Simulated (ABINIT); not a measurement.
# CuCl (P6_3mc) in ABINIT: convergence with pawecutdg

Aim: find how far pawecutdg must go before the results for CuCl settle, at LDA. This setting moves, with any that are tied to it; all else stays.

Program: ABINIT 10.8.3 (patched build). These are calculated values, not measurements. Logs are shortened: lines on timing, memory, paths and dates and some standing lists are left out, and cuts for length are marked. The log counts tension as positive stress, the text compression.

### 1 The crystal as given

Symmetry: P6_3mc, No. 186, hexagonal system. Conventional cell: a = 3.910 Å, b = 3.910 Å, c = 6.420 Å, α = 90.00°, β = 90.00°, γ = 120.00°. Around Cu (site symmetry 3m) lie 4 Cl at 2.38 to 2.47 Å. Cl (site symmetry 3m) has 4 Cu at 2.38 to 2.47 Å as nearest neighbours.

### 2 With pawecutdg 26 Ha

Input file run.abi:

```
# Pseudopotentials
pp_dirpath "./"
pseudos "Cu.LDA_PW-JTH.xml, Cl.LDA_PW-JTH.xml"

# Structure
acell 7.3888291473 7.3888291473 12.1320417201
rprim
     1.0000000000     0.0000000000     0.0000000000
    -0.5000000000     0.8660254038     0.0000000000
     0.0000000000     0.0000000000     1.0000000000
ntypat 2
znucl 29 17
natom 4
typat 1 1 2 2
xred
     0.6666666667     0.3333333333     0.5000000000
     0.3333333333     0.6666666667     0.0000000000
     0.6666666667     0.3333333333     0.8850000000
     0.3333333333     0.6666666667     0.3850000000

# Plane-wave basis
ecut 26.0
pawecutdg 26.0

# k points
kptopt 1
ngkpt 8 8 4
nshiftk 1
shiftk 0.0 0.0 0.0

# Exchange and correlation
ixc 7

# Bands and occupations
nband 32
occopt 4
tsmear 0.05 eV

# SCF cycle
nstep 100
tolvrs 1.0e-9

# Output
iomode 3
prtwf 0
prtden 0
prteig 0
prtebands 0
enunit 1
```

Potentials or basis: JTH PAW LDA v2.0.

On the command line:

```
> abinit run.abi > log 2>&1
```

Run time: 2.5 min. Hardware: 1 thread of Arm Neoverse V1, shared host; peak memory 0.17 GiB.

It converged, with:

```yaml
Free_energy: -11607.9183 eV
Pressure: -8.5 GPa
Largest_force: 0.030 eV/Å
Band_gap_on_the_k_mesh: 0.30 eV, direct
Valence_electrons_inside_the_program's_atomic_spheres: Cu 17.35; Cl 4.33
```

### 3 With pawecutdg 31.2

run.abi: that of step 2 with these lines changed.

```diff
@@ -22,3 +22,3 @@
 ecut 26.0
-pawecutdg 26.0
+pawecutdg 31.2
```

Potentials or basis: JTH PAW LDA v2.0.

On the command line:

```
> abinit run.abi > log 2>&1
```

Wall time 2.5 min (1 thread of Arm Neoverse V1, shared host); peak memory 0.17 GiB.

It converged, with:

```
Free energy                                           : -11607.9194 eV
Pressure                                              : -8.4 GPa
Largest force                                         : 0.014 eV/Å
Band gap on the k mesh                                : 0.30 eV, direct
Valence electrons inside the program's atomic spheres : Cu 17.35; Cl 4.32
```

### 4 With pawecutdg 39

run.abi: that of step 3 with these lines changed.

```diff
@@ -22,3 +22,3 @@
 ecut 26.0
-pawecutdg 31.2
+pawecutdg 39.0
```

On the command line:

```
> abinit run.abi > log 2>&1
```

Wall time 2.5 min (1 thread of Arm Neoverse V1, shared host); peak memory 0.18 GiB.

The run converged. Its results:

- Free energy: -11607.9189 eV
- Pressure: -8.3 GPa
- Largest force: 0.015 eV/Å
- Band gap on the k mesh: 0.30 eV, direct
- Valence electrons inside the program's atomic spheres: Cu 17.35; Cl 4.33

### 5 With pawecutdg 46.8

run.abi: that of step 4 with these lines changed.

```diff
@@ -22,3 +22,3 @@
 ecut 26.0
-pawecutdg 39.0
+pawecutdg 46.8
```

On the command line:

```
> abinit run.abi > log 2>&1
```

Wall time 2.5 min (1 thread of Arm Neoverse V1, shared host); peak memory 0.19 GiB.

Results (log left out):

* Free energy: -11607.9202 eV
* Pressure: -8.4 GPa
* Largest force: 0.005 eV/Å
* Band gap on the k mesh: 0.30 eV, direct
* Valence electrons inside the program's atomic spheres: Cu 17.34; Cl 4.31

### 6 With pawecutdg 57.2

run.abi: that of step 5 with these lines changed.

```diff
@@ -22,3 +22,3 @@
 ecut 26.0
-pawecutdg 46.8
+pawecutdg 57.2
```

Potentials or basis: JTH PAW LDA v2.0.

On the command line:

```
> abinit run.abi > log 2>&1
```

Wall time 2.7 min (1 thread of Arm Neoverse V1, shared host); peak memory 0.21 GiB.

Results (log left out):

| Property | Result |
| --- | --- |
| Free energy | -11607.9202 eV |
| Pressure | -8.4 GPa |
| Largest force | 0.019 eV/Å |
| Band gap on the k mesh | 0.30 eV, direct |
| Valence electrons inside the program's atomic spheres | Cu 17.35; Cl 4.30 |

### 7 With pawecutdg 70.2

run.abi: that of step 6 with these lines changed.

```diff
@@ -22,3 +22,3 @@
 ecut 26.0
-pawecutdg 57.2
+pawecutdg 70.2
```

On the command line:

```
> abinit run.abi > log 2>&1
```

Wall time 2.7 min (1 thread of Arm Neoverse V1, shared host); peak memory 0.22 GiB.

It converged, with:

```yaml
Free_energy: -11607.9197 eV
Pressure: -8.4 GPa
Largest_force: 0.014 eV/Å
Band_gap_on_the_k_mesh: 0.30 eV, direct
Valence_electrons_inside_the_program's_atomic_spheres: Cu 17.36; Cl 4.30
```

### 8 With pawecutdg 85.8

run.abi: that of step 7 with these lines changed.

```diff
@@ -22,3 +22,3 @@
 ecut 26.0
-pawecutdg 70.2
+pawecutdg 85.8
```

Potentials or basis: JTH PAW LDA v2.0.

On the command line:

```
> abinit run.abi > log 2>&1
```

run.abo:

```text
.Version 10.8.3 of ABINIT
 Symmetries : space group P6_3 m c (#186); Bravais hP (primitive hexag.)
================================================================================
 Values of the parameters that define the memory need of the present run
     intxc =       0    ionmov =       0      iscf =      17    lmnmax =      18
     lnmax =       6     mgfft =      60  mpssoang =       3    mqgrid =    5059
     natom =       4  nloc_mem =       2    nspden =       1   nspinor =       1
    nsppol =       1      nsym =      12    n1xccc =       1    ntypat =       2
    occopt =       4   xclevel =       1
       mpw =        3660          nfft =       77760          nkpt =          30
 PAW method is used; the additional fine FFT grid is defined by:
   mgfftf=       108    nfftf =    442368
================================================================================
================================================================================

--------------------------------------------------------------------------------
------------- Echo of variables that govern the present computation ------------
--------------------------------------------------------------------------------
 -outvars: echo values of preprocessed input variables --------
            acell      7.3888291473E+00  7.3888291473E+00  1.2132041720E+01 Bohr
              amu      6.35460000E+01  3.54527000E+01
             ecut      2.60000000E+01 Hartree
           enunit           1
              ixc           7
         kptrlatt        8    0    0      0    8    0      0    0    4
          kptrlen      4.85281669E+01
            natom           4
            nband          32
            ngfft          36      36      60
          ngfftdg          64      64     108
             nkpt          30
            nstep         100
             nsym          12
           ntypat           2
           occopt           4
        pawecutdg      8.58000000E+01 Hartree
           prtden           0
        prtebands           0
           prteig           0
            prtwf           0
            rprim      1.0000000000E+00  0.0000000000E+00  0.0000000000E+00
                      -5.0000000000E-01  8.6602540380E-01  0.0000000000E+00
                       0.0000000000E+00  0.0000000000E+00  1.0000000000E+00
          spgroup         186
           tolvrs      1.00000000E-09
           tsmear      1.83746611E-03 Hartree
            typat      1  1  2  2
           useylm           1
           xangst      1.9549999987E+00  1.1287197755E+00  3.2099999978E+00
                       4.8411816211E-17  2.2574395510E+00  0.0000000000E+00
                       1.9549999987E+00  1.1287197755E+00  5.6816999961E+00
                       4.8411816211E-17  2.2574395510E+00  2.4716999983E+00
            xcart      3.6944145737E+00  2.1329712486E+00  6.0660208601E+00
                       9.1485073896E-17  4.2659424973E+00  0.0000000000E+00
                       3.6944145737E+00  2.1329712486E+00  1.0736856922E+01
                       9.1485073896E-17  4.2659424973E+00  4.6708360622E+00
             xred      6.6666666667E-01  3.3333333333E-01  5.0000000000E-01
                       3.3333333333E-01  6.6666666667E-01  0.0000000000E+00
[... 157 lines left out ...]
    3     -0.00000000000000    -0.00000000000000    -0.00021668561635
    4     -0.00000000000000    -0.00000000000000    -0.00021668561635
 frms,max,avg= 1.2510350E-04 2.1668562E-04   0.000E+00  0.000E+00 -6.150E-07 h/b

 cartesian forces (eV/Angstrom) at end:
    1     -0.00000000000000    -0.00000000000000     0.01114242239245
    2     -0.00000000000000    -0.00000000000000     0.01114242239245
    3     -0.00000000000000    -0.00000000000000    -0.01114242239245
    4     -0.00000000000000    -0.00000000000000    -0.01114242239245
 frms,max,avg= 6.4330806E-03 1.1142422E-02   0.000E+00  0.000E+00 -3.162E-05 e/A
 length scales=  7.388829147300  7.388829147300 12.132041720100 bohr
              =  3.909999997354  3.909999997354  6.419999995646 angstroms
 Fermi (or HOMO) energy (eV) =   3.17129   Average Vxc (eV)=  -9.42133
 Eigenvalues (   eV  ) for nkpt=  30  k points:
 kpt#   1, nband= 32, wtk=  0.00391, kpt=  0.0000  0.0000  0.0000 (reduced coord)
-107.01679 -107.01677  -64.88778  -64.88778  -64.88772  -64.88772  -64.88447  -64.88413
 -13.39577  -13.01695   -2.98536   -1.54790   -1.54790   -1.49540   -1.49540   -1.30372
   1.68400    1.68400    1.86025    1.86025    1.92879    2.70435    2.70435    2.91163
   3.13853    3.13853    3.43364    5.53498    9.48806    9.65828    9.65828    9.84894
 prteigrs : prtvol=0 or 1, do not print more k-points.

--- !EnergyTerms
iteration_state     : {dtset: 1, }
comment             : Components of total free energy in Hartree
kinetic             :  3.51411867211747E+01
hartree             :  1.40638597376004E+02
xc                  : -1.44943588596593E+01
Ewald energy        : -1.99679472393485E+02
psp_core            :  7.37371325268016E+00
local_psp           : -3.37644110669861E+02
PAW spherical_terms : -5.79187342372368E+01
internal            : -4.26583178810383E+02
'-kT*entropy'       :  4.81182544821572E-06
total_energy        : -4.26583173998558E+02
total_energy_eV     : -1.16079195137113E+04
...

--- !EnergyTermsDC
iteration_state     : {dtset: 1, }
comment             : '"Double-counting" decomposition of free energy'
band_energy         : -4.56001068975800E+01
Ewald energy        : -1.99679472393485E+02
psp_core            :  7.37371325268016E+00
xc_dc               : -1.38617034566245E+02
PAW spherical_terms : -5.00602776539122E+01
internal            : -4.26583178258542E+02
'-kT*entropy'       :  4.81182544821572E-06
total_energy_dc     : -4.26583173446716E+02
total_energy_dc_eV  : -1.16079194986949E+04
...

--- !EnergyTermsWithPAWCore
iteration_state     : {dtset: 1, }
comment             : 'Components of total free energy, including PAW core contributions'
Total energy        : -4.22531695218084E+03
Total energy DC     : -4.22531695162900E+03
Total energy (eV)   : -1.14976731597484E+05
Total energy DC (eV): -1.14976731582468E+05
...

 Cartesian components of stress tensor (hartree/bohr^3)
  sigma(1 1)=  2.85520560E-04  sigma(3 2)=  0.00000000E+00
  sigma(2 2)=  2.85520560E-04  sigma(3 1)=  0.00000000E+00
  sigma(3 3)=  2.84132266E-04  sigma(2 1)=  0.00000000E+00

-Cartesian components of stress tensor (GPa)         [Pressure= -8.3867E+00 GPa]
- sigma(1 1)=  8.40030490E+00  sigma(3 2)=  0.00000000E+00
- sigma(2 2)=  8.40030489E+00  sigma(3 1)=  0.00000000E+00
- sigma(3 3)=  8.35945988E+00  sigma(2 1)=  0.00000000E+00

== END DATASET(S) ==============================================================
================================================================================

 -outvars: echo values of variables after computation  --------
            acell      7.3888291473E+00  7.3888291473E+00  1.2132041720E+01 Bohr
           etotal     -4.2658317345E+02
            fcart     -0.0000000000E+00 -0.0000000000E+00  2.1668561635E-04
                      -0.0000000000E+00 -0.0000000000E+00  2.1668561635E-04
                      -0.0000000000E+00 -0.0000000000E+00 -2.1668561635E-04
                      -0.0000000000E+00 -0.0000000000E+00 -2.1668561635E-04
            rprim      1.0000000000E+00  0.0000000000E+00  0.0000000000E+00
                      -5.0000000000E-01  8.6602540380E-01  0.0000000000E+00
                       0.0000000000E+00  0.0000000000E+00  1.0000000000E+00
           strten      2.8552056034E-04  2.8552055987E-04  2.8413226633E-04
                       0.0000000000E+00  0.0000000000E+00  0.0000000000E+00
           xangst      1.9549999987E+00  1.1287197755E+00  3.2099999978E+00
                       4.8411816211E-17  2.2574395510E+00  0.0000000000E+00
                       1.9549999987E+00  1.1287197755E+00  5.6816999961E+00
                       4.8411816211E-17  2.2574395510E+00  2.4716999983E+00
             xred      6.6666666667E-01  3.3333333333E-01  5.0000000000E-01
                       3.3333333333E-01  6.6666666667E-01  0.0000000000E+00
                       6.6666666667E-01  3.3333333333E-01  8.8500000000E-01
                       3.3333333333E-01  6.6666666667E-01  3.8500000000E-01
 Calculation completed.
```

It took 2.7 min on 1 thread of Arm Neoverse V1, shared host; peak memory 0.25 GiB.

What came out:

* Free energy: -11607.9195 eV
* Pressure: -8.4 GPa
* Largest force: 0.011 eV/Å
* Band gap on the k mesh: 0.30 eV, direct
* Valence electrons inside the program's atomic spheres: Cu 17.35; Cl 4.31

### 9 The series at a glance

```
pawecutdg  energy less the tightest run (meV/atom)  pressure (GPa)  largest force (eV/Å)  SCF cycles  CPU time (s)  peak memory (GiB)
    26 Ha                                     0.30           -8.51                 0.030          14           150               0.17
     31.2                                     0.03           -8.43                 0.014          14           150               0.17
       39                                     0.16           -8.35                 0.015          14           150               0.18
     46.8                                    -0.18           -8.44                 0.005          14           150               0.19
     57.2                                    -0.17           -8.37                 0.019          15           160               0.21
     70.2                                    -0.06           -8.38                 0.014          15           160               0.22
     85.8                                     0.00           -8.39                 0.011          15           160               0.25
```

Against the tightest run, the energy stays within 1 meV/atom from 26 Ha on; the pressure stays within 0.1 GPa from 31.2 on; the largest force stays within 0.005 eV/Å from 70.2 on. The tightest run that finished is the yardstick and may itself not be fully converged.
